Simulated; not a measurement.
## Trial inputs on BaSi₂

The reference input for the program (plane-wave DFT with PAW):

```yaml
crystal:
  lattice:
    - [4.0469979176, 0.0, 0.0]
    - [-2.0234989588, 3.5048030057, 0.0]
    - [0.0, 0.0, 5.33]
  atoms:
    - { symbol: Ba, position: [0.0, 0.0, 0.0] }
    - { symbol: Si, position: [0.3333333333, 0.6666666667, 0.432] }
    - { symbol: Si, position: [0.6666666667, 0.3333333333, 0.568] }
basis:
  ecutwfc: 420
kpoints:
  mp_grid: { grid: [6, 6, 4] }
hamiltonian:
  xc: pbe
scf:
  occupations: { method: gaussian, width: 0.1 }
output:
  forces: true
  stress: true
  eigenvalues: true
```

Command:

```bash
dft run input.yaml --threads 1 --pin off --max-ram 1331MiB --backend cpu --events-out ev --progress --plain --runs-dir out
```

The run converges in 6 SCF iterations on 24 irreducible k-points: pressure 0.85 GPa, largest force 0.217 eV/Å, no gap.

The inputs are trials, many of them unsound on purpose. Their numbers show the effect of the settings and aren't properties of the material. Each trial's input is given as a difference from the reference's; energies are extrapolated to zero smearing where there is one, and pressure is positive in compression.

Trial 1 (origin moved):

```diff
 crystal:
   atoms:
-    - { symbol: Ba, position: [0.0, 0.0, 0.0] }
-    - { symbol: Si, position: [0.3333333333, 0.6666666667, 0.432] }
-    - { symbol: Si, position: [0.6666666667, 0.3333333333, 0.568] }
+    - { symbol: Ba, position: [0.313, 0.007, 0.183] }
+    - { symbol: Si, position: [0.6463333333, 0.6736666667, 0.615] }
+    - { symbol: Si, position: [0.9796666667, 0.3403333333, 0.751] }
-basis:
-  ecutwfc: 420
+basis: {}
 hamiltonian:
+  dispersion: d3bj
+magnetization:
+  spin_polarized: true
+  initial_magnetization: 5.0
```

The run converges in 16 SCF iterations on 24 irreducible k-points: pressure -1.26 GPa, largest force 0.214 eV/Å, no gap, cell moment 0.00 μB. It warns that the starting moments were lost.

Wall time of the runs with 3 atoms in the input: PBE single point, 4.2 s; PBE+D3(BJ) single point, 15 s. They ran on one thread (processor not recorded). Each time covers all that its run computed. The program was a development build.
